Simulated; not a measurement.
# Charge transition levels of the Mn on the Zn site in ZnS, term by term

Theory: DFT PBE, scalar-relativistic, plane waves, PAW. Run with 420 eV cutoff, 2×2×2 k-mesh, shifted by half a step, Gaussian smearing of 0.01 eV, collinear spin.

Host crystal, relaxed:

```yaml
crystal:
  lattice:
    - [0.00000, 2.72115, 2.72115]
    - [2.72115, 0.00000, 2.72115]
    - [2.72115, 2.72115, 0.00000]
  atoms:
    - { symbol: Zn, position: [0.00000, 0.00000, 0.00000] }
    - { symbol: S, position: [0.25000, 0.25000, 0.25000] }
```

The Mn on the Zn site was set at (0.000, 0.000, 0.000) of the host cell, in a supercell of 32 sites (645 Å³), relaxed at fixed cell in each charge q. The host's Kohn–Sham gap is 2.02 eV and its static dielectric constant 9.4 (mean). For each charge: the supercell's free energy over the neutral one with q electrons exchanged at the valence band top, F(q) − F(0) + qE_v; the image-charge term; and the term that aligns the potential far from the defect with the host's.

```csv
q,F(q) − F(0) + qE_v (eV),image charge (eV),alignment (eV)
+1,-0.209,0.257,0.061
0,0.000,0.000,0.000
-1,2.855,0.257,-0.089
```

Question: Add the terms and find the levels between neighbouring charges, ε(q/q′) = [A(q′) − A(q)]/(q − q′), with and without the two corrections.

Answer: A(q): 0.109 eV for +1, 0.000 eV for 0, 3.022 eV for -1.
```tsv
level	corrected (eV over E_v)	uncorrected (eV)
(+1/0)	-0.11	0.21
(0/-1)	3.02	2.85
```

As a check, a point charge in a simple cubic cell of this volume has q²αe²/(2εL) = 0.252 q² eV (e² = 14.40 eV Å, α = 2.837, L = 8.64 Å); the shape of the real cell can change it somewhat. The term grows as q², so it pushes donor levels down and acceptor levels up. The program doubts the alignment for q = +1, -1, so levels beside it are uncertain by about that term.

Question: Which of these charges is lowest with the Fermi level at the valence band top, at mid-gap and at the conduction band bottom?

Answer: The line A(q) + qE_F that lies lowest gives the charge: 0 at E_F = 0.00 eV, 0 at E_F = 1.01 eV, 0 at E_F = 2.02 eV. (+1/0) and (0/-1) fall outside this Kohn–Sham gap, so the change of charge isn't reached within it; the real gap is usually wider and may hold a localised level, while a level that comes from a carrier in the host's bands only marks the band edge and moves with it. In charge +1, -1 the cell has partly filled levels, from a carrier spread over the host's bands, a defect level that the small cell broadens into a band, or a degenerate defect level that the symmetric start can't split, so the levels beside it are doubtful. In charge +1 the extra carrier may sit in the host's bands, sampled away from their edge; a term of -0.11 eV would put the level beside it at that edge (it also undoes corrections that don't apply to a spread carrier) and isn't included above. In charge -1 the extra carrier may sit in the host's bands, sampled away from their edge; a term of -1.00 eV would put the level beside it at that edge (it also undoes corrections that don't apply to a spread carrier) and isn't included above. Charges beyond those computed could lie lower near the band edges.

Question: The neutral defect forms at 0.58 eV with atoms taken from and returned to the elements. What are the formation energies at those three Fermi levels, and what share of sites would hold the defect at 1200 K with E_F at mid-gap, if the host still stood at that temperature?

Answer: E_f = E_f(0) + A(q) + qE_F = 0.58, 0.58, 0.58 eV. In the dilute limit the share is exp(−E_f/k_BT) = exp(−0.580/0.1034) = 3.7×10⁻³, leaving out degeneracy and vibrational entropy. Both elements stand at their elemental potentials, a limit that the host or competing compounds often put out of reach. The small cell and the narrow Kohn–Sham gap leave errors of tenths of an eV or more, which change the share by orders of magnitude.

Time and hardware: 7 of the runs behind this (inputs of 2 to 32 atoms) took 10 s to 2.9 min of wall time each (median 96 s), on 1 to 10 threads of Arm Neoverse V1 or Intel Xeon Platinum 8259CL (Skylake/Cascade Lake), where recorded. Among them: PBE single point, 16 s on 4 threads; PBE relaxation (3 runs), 98 s to 2.9 min each on 4 threads. Launch command of the longest: `dft run input.yaml --threads 4 --pin off --max-ram 6144MiB --backend cpu --events-out ev --progress --plain --runs-dir out`. This isn't a like-for-like benchmark. Some machines were shared with other jobs. The program was a development build.
